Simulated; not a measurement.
A plane-wave DFT run (scalar-relativistic PAW potentials unless the input names others): input and command.

```yaml
crystal:
  lattice:
    - [6.2188310381, 0.0, 0.0]
    - [0.0, 4.97878456, 0.0]
    - [0.0, 0.0, 25.2832766044]
  atoms:
    - { symbol: Al, position: [0.5, 0.9984424904, 0.3361906027] }
    - { symbol: Al, position: [0.0, 0.9984424904, 0.3361906027] }
    - { symbol: "N", position: [0.5, 0.6165575096, 0.3361906027] }
    - { symbol: "N", position: [0.0, 0.6165575096, 0.3361906027] }
    - { symbol: Al, position: [0.75, 0.4984424904, 0.3716927632] }
    - { symbol: Al, position: [0.25, 0.4984424904, 0.3716927632] }
    - { symbol: "N", position: [0.75, 0.1165575096, 0.3716927632] }
    - { symbol: "N", position: [0.25, 0.1165575096, 0.3716927632] }
    - { symbol: Al, position: [0.75, 0.9984424904, 0.4426970842] }
    - { symbol: Al, position: [0.25, 0.9984424904, 0.4426970842] }
    - { symbol: "N", position: [0.75, 0.6165575096, 0.4426970842] }
    - { symbol: "N", position: [0.25, 0.6165575096, 0.4426970842] }
    - { symbol: Al, position: [0.0, 0.4965493843, 0.476302843] }
    - { symbol: Al, position: [0.5, 0.4965493843, 0.476302843] }
    - { symbol: "N", position: [0.0, 0.1161930124, 0.4771841547] }
    - { symbol: "N", position: [0.5, 0.1161930124, 0.4771841547] }
    - { symbol: Al, position: [0.0, 1.0043842867, 0.5518683904] }
    - { symbol: Al, position: [0.5, 1.0043842867, 0.5518683904] }
    - { symbol: "N", position: [0.0, 0.6226538851, 0.5492813068] }
    - { symbol: "N", position: [0.5, 0.6226538851, 0.5492813068] }
    - { symbol: Al, position: [0.25, 0.4727202224, 0.5743980602] }
    - { symbol: Al, position: [0.75, 0.4727202224, 0.5743980602] }
    - { symbol: "N", position: [0.25, 0.1199057897, 0.5828700198] }
    - { symbol: "N", position: [0.75, 0.1199057897, 0.5828700198] }
    - { symbol: Ni, position: [0.5, 0.1199057897, 0.6461529568], spin: 2.0 }
basis:
  ecutwfc: 420
kpoints:
  mp_grid: { grid: [5, 6, 1] }
hamiltonian:
  xc: pbe
  dispersion: d3bj
scf:
  occupations: { method: gaussian, width: 0.05 }
  max_iter: 50
output:
  forces: true
  eigenvalues: true
magnetization:
  spin_polarized: true
relax:
  adjacent_minimum: "off"
  f_tol: 0.02
  max_steps: 25
  constraints:
    - { sites: [0, 1, 2, 3, 4, 5, 6, 7, 8, 9, 10, 11, 12, 13, 14, 15, 16, 17, 18, 19, 20, 21, 22, 23] }
    - { site: 24, fix: xy }
efield:
  axis: 3
  dipole_correction: true
  ramp_width: 0.04
ENCUT: 400
```

```bash
dft run input.yaml --threads 4 --pin off --max-ram 10240MiB --backend cpu --events-out ev --progress --plain --runs-dir out
```

Question: What is wrong with this input?

Answer: The program refuses it, because of a keyword of another program (ENCUT: not typed → 400). Without that key it is accepted.

Abridged log:
```
Error: YAML parse error: error: line 58 column 1: unknown field `ENCUT`, expected one of crystal, accuracy, basis, kpoints, hamiltonian, magnetization, projection, total_charge, correlation, batch, efield, external_charges, scf, relax, neb, saddle, md, ramp, phonons, dielectric, real_time, elastic, magnetic_configurations, gw, evaluate, workflow, output, checkpoint, execution
  --> <input>:58:1
   |
56 |   dipole_correction: true
57 |   ramp_width: 0.04
58 | ENCUT: 400
   | ^ unknown field `ENCUT`, expected one of crystal, accuracy, basis, kpoints, hamiltonian, magnetization, projection, total_charge, correlation, batch, efield, external_charges, scf, relax, neb, saddle, md, ramp, phonons, dielectric, real_time, elastic, magnetic_configurations, gw, evaluate, workflow, output, checkpoint, execution
```